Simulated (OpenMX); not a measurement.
Cu3N: equation of state with PBE

Crystal: Cu3N.

```
CELL_PARAMETERS angstrom
3.80700 0.00000 0.00000
0.00000 3.80700 0.00000
0.00000 0.00000 3.80700
ATOMIC_POSITIONS crystal
Cu 0.00000 0.00000 0.50000
Cu 0.00000 0.50000 0.00000
Cu 0.50000 0.00000 0.00000
N 0.00000 0.00000 0.00000
```

```yaml
Program: OpenMX 3.8.5
Task: equation of state
Functional: PBE
Potentials_or_basis: OpenMX 2013 PBE set, Cu6.0H-s2p2d1, N6.0-s2p2, fixed grid of 50 × 50 × 50 points
k_mesh: 7 × 7 × 7
Occupations: fermi-dirac, width 0.05 eV
Spin: no spin polarisation
Mixing_scheme: rmm-diisk
SCF_threshold: 1e-08 Ha
Solver: band
Grid_points_held_for_all_volumes: 50 × 50 × 50
```

```yaml
Equilibrium_volume: "14.65 Å³/atom (rough: see the caveat)"
Bulk_modulus: 106 GPa (rough)
```

Energy against volume, from the lowest point:
```csv
volume (Å³/atom),energy (meV/atom)
12.966,81.08
13.242,54.22
13.518,33.94
13.794,18.65
14.070,8.03
14.346,2.23
14.622,0.00
```

Caveat: the transition metal has a single d function, too few for pressures, volumes and moments; the minimum lies near or beyond the end of the volumes run; volumes in these bases differ from converged ones by about 1 %, for some elements by several; the basis of atomic orbitals isn't converged, which shifts pressures, moduli and gaps; the run has no spin polarisation.
